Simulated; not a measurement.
## GaAs with Bi replacing Ga: what each run costs

GaAs with Bi replacing Ga, neutral cell. Cell: 54 atoms, space group F-43m, a = 11.993 Å, b = 11.993 Å, c = 11.993 Å, α = 60.00°, β = 60.00°, γ = 60.00°.

All runs are DFT with the program on 4 threads of Arm Neoverse V1 (aarch64; 8 cores open to the job, memory cap 10.0 GiB, no GPU), a shared host.

**Question.** Rank the runs by wall time, shortest first.
A. relaxation of the ions, PBE, 420 eV, 2×2×2 k-points, smearing 0.01 eV
B. single point at relaxed positions, r2SCAN, 500 eV, 2×2×2 k-points, smearing 0.01 eV
C. single point, PBE, 420 eV, 2×2×2 k-points, smearing 0.01 eV

**Answer.** C (86 s, 7.1 GiB), B (2.4 min, 6.9 GiB), A (3.6 min, 8 GiB).
